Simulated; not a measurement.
TiAu: the effect of functional

Crystal: TiAu.

```
Au Ti
1.0
     3.00625    0.00000    0.00000
    -1.50313    2.60349    0.00000
     0.00000    0.00000    4.58418
Au Ti
1 1
Direct
  0.33333 0.66667 0.50000
  0.00000 0.00000 0.00000
```

Measurements of this composition are mostly on another form, of space group No. 51.

The cell isn't the ideal one: volume scaled by 1.02.

Alike in all runs:

```yaml
Program: an electronic-structure code
Task: single point
Potentials_or_basis: built-in PAW
k_mesh: 10 × 10 × 6
Occupations: fermi-dirac, width 0.05 eV
Spin: no spin polarisation
```

| functional | cutoff | pressure (GPa) |
| --- | --- | --- |
| LDA | 420 eV (not typed: the program's choice for these potentials) | ? |
| PBEsol | 420 eV (not typed: the program's choice for these potentials) | -9.4 |
| r2SCAN | 500 eV (not typed: the program's choice for these potentials) | -5.8 |

Q: What does the run with functional LDA give?

A: Pressure -13.3 GPa.

Caveats: the PAW data sets come from PBE, with cores solved anew for the run's functional, which leaves a small shift of forces and pressure.

Runs at the PBE level aren't shown here.

Wall times with 2 atoms in the input: PBEsol single point, 3.5 s; LDA single point, 4.3 s; r2SCAN single point, 7.8 s. They ran on 2 threads of Intel Xeon at 2.5 GHz (Skylake/Cascade Lake). This isn't a like-for-like benchmark. The hosts were shared, and the program was a development build.
